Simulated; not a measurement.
# Energy landscape near a MgO2 structure

Computed with an electronic-structure code, DFT PBEsol, scalar-relativistic, plane waves, PAW.

Settings: cutoff 420 eV, Γ-centred mesh 12×12×12 on the computed 3-atom cell, Gaussian smearing of 0.02 eV; no spin polarisation.

Reference cell:

```
Mg O
1.0
     1.60476    0.92651    3.49398
    -1.60476    0.92651    3.49398
     0.00000   -1.85302    3.49398
Mg O
1 2
Cartesian
  0.0000 0.0000 0.0000
  0.0000 0.0000 4.4945
  0.0000 0.0000 5.9874
```

Each variant moves atoms of this cell by the vectors given, if any (Å), and then applies a symmetric strain (tensor components, Cartesian axes). The reference cell isn't relaxed at this level. Energies are per atom at zero smearing, counted from the lowest variant. Pressure is positive in compression.

1. strain (xx yy zz yz xz xy, %) 4.83 4.83 -1.17 0.00 0.00 0.00; moves: O2 (0.000, 0.000, -0.073); O3 (0.000, 0.000, 0.073)
2. strain (xx yy zz yz xz xy, %) 0.07 0.07 3.07 0.00 0.00 0.00; moves: O2 (0.000, 0.000, -0.037); O3 (0.000, 0.000, 0.037)
3. strain (xx yy zz yz xz xy, %) -0.57 -0.57 8.43 0.00 0.00 0.00; moves: O2 (0.000, 0.000, 0.037); O3 (0.000, 0.000, -0.037)
4. strain (xx yy zz yz xz xy, %) 4.00 6.56 0.78 1.64 -0.64 0.07; moves: Mg1 (0.040, 0.126, -0.230); O2 (-0.123, -0.181, -0.013); O3 (0.083, 0.055, 0.243)
5. strain (xx yy zz yz xz xy, %) 0.23 -0.22 -4.50 2.43 -0.78 -1.99; moves: Mg1 (0.044, 0.144, 0.105); O2 (-0.125, -0.134, -0.285); O3 (0.081, -0.010, 0.180)
6. strain (xx yy zz yz xz xy, %) 4.20 4.20 -1.80 0.00 0.00 0.00; moves: O2 (0.000, 0.000, 0.073); O3 (0.000, 0.000, -0.073)

| variant | ΔE (meV/atom) | P (GPa) | largest force (eV/Å) | gap on mesh (eV) | space group |
| --- | --- | --- | --- | --- | --- |
| 1 | 34.2 | -12.64 | 1.99 | 1.56 | R-3m |
| 2 | 0.0 | -9.96 | 1.99 | 1.19 | R-3m |
| 3 | 31.8 | -14.02 | 0.53 | 1.11 | R-3m |
| 4 | ? | ? | ? | ? | ? |
| 5 | 547.3 | 16.81 | 6.46 | 0.08 | P1 |
| 6 | ? | ? | ? | ? | ? |

Q: Give the withheld rows.

A:
| variant | ΔE (meV/atom) | P (GPa) | largest force (eV/Å) | gap on mesh (eV) | space group |
| --- | --- | --- | --- | --- | --- |
| 4 | 293.8 | -10.76 | 3.13 | 0.26 | P1 |
| 6 | 131.6 | 0.46 | 6.43 | 2.61 | R-3m |

Time and hardware: 6 timed runs behind this (PBEsol single point; inputs of 3 atoms) took 8.4 to 92 s of wall time each (median 9.6 s), on one thread (processor not recorded). Launch command: `dft run input.yaml --threads 1 --pin off --max-ram 1331MiB --backend cpu --events-out ev --progress --plain --runs-dir out`. The program was a development build.
